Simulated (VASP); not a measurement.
A run of VASP 6.6.1 is set up as follows.

Contents of INCAR:

```
  ALGO = Normal
  EDIFF = 1E-7
  ENCUT = 520
  GGA = PE
  ISIF = 2
  ISMEAR = -1
  LASPH = T
  LCHARG = F
  LREAL = F
  LWAVE = F
  NBANDS = 20
  NELM = 100
  PREC = Accurate
  SIGMA = 0.05
```

KPOINTS

```
k-points
0
Gamma
  10 10 6
```

File POSCAR:

```
Ta2C
1.0
    3.1059000000      0.0000000000      0.0000000000
   -1.5529500000      2.6897883016      0.0000000000
    0.0000000000      0.0000000000      4.9464000000
Ta C
2 1
Direct
    0.6666666667      0.3333333333      0.7479900000
    0.3333333333      0.6666666667      0.2520100000
    0.0000000000      0.0000000000      0.0000000000
```

Potentials or basis: VASP PAW PBE potentials, release 64 (Ta_pv, C).

Launch:

```console
$ cat potpaw_PBE.64/Ta_pv/POTCAR potpaw_PBE.64/C/POTCAR > POTCAR
$ mpirun -np 1 vasp_std > vasp.out
```

(1) Estimate the largest force.

(2) What does it give for the band gap on the k mesh?

Results:

(1) 0.235 eV/Å.

(2) none (metal or under the smearing width).

Run time: the PBE single point behind this (3 atoms in its input) needed 41 s of wall time on one MPI rank of Intel Xeon Platinum 8488C (Sapphire Rapids). The host was shared, so the time is rough.
